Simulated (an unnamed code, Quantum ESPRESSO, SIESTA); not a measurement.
## SiO2: 5 runs at one level of theory

```
CELL_PARAMETERS angstrom
-2.47729 2.47729 3.65567
2.47729 -2.47729 3.65567
2.47729 2.47729 -3.65567
ATOMIC_POSITIONS crystal
Si 0.75000 0.25000 0.50000
Si 0.00000 0.00000 0.00000
O 0.87500 0.02821 0.65321
O 0.77821 0.12500 0.15321
O 0.97179 0.62500 0.84679
O 0.37500 0.22179 0.34679
```

The cell comes from a database or a generator and needn't be the stable form of this composition.

Alike in all runs: task band structure; functional LDA; k mesh 8 × 8 × 8; occupations fermi-dirac, width 0.05 eV; no spin polarisation; no spin-orbit coupling. LDA stands for any of its common fits. Pressure is positive in compression and, in plane waves, holds the error of the finite cutoff. Gaps are the smaller of the mesh's and the band path's.

| program and potentials | plane-wave cutoff (eV) | notes | band gap (eV) | pressure (GPa) | largest force (eV/Å) |
| --- | --- | --- | --- | --- | --- |
| SIESTA, files PseudoDojo sr-lda-0.4.1-standard, DZP (energy shift 0.003 Ry) | - | atomic basis | 6.51 | -0.11 | 0.225 |
| unnamed code, all-electron LAPW, scalar-relativistic | - | - | 5.71 | -1.41 | 0.083 |
| Quantum ESPRESSO, PseudoDojo 0.4.1 SR LDA standard | 1143 | - | 5.74 | -2.92 | 0.197 |
| Quantum ESPRESSO, GBRV 1.5 LDA | 612 | - | 5.72 | -1.23 | 0.060 |
| Quantum ESPRESSO, PseudoDojo 0.4.1 SR LDA stringent | 1252 | - | ? | ? | ? |

Estimate from the other rows what the run with Quantum ESPRESSO, PseudoDojo 0.4.1 SR LDA stringent gave.

Band gap 5.73 eV; pressure -2.65 GPa; largest force 0.179 eV/Å. The other rows, which needn't bracket it: band gap 5.71 to 6.51; pressure -2.92 to -0.11; largest force 0.060 to 0.225.

Wall-clock times with 6 atoms in the input: LDA band structure in the unnamed code, 34 s on 4 threads of Intel Xeon 6975P-C (Granite Rapids). Each time covers all that its run computed. The hosts were shared, and the unnamed code was a development build. The version of Quantum ESPRESSO was 7.5.
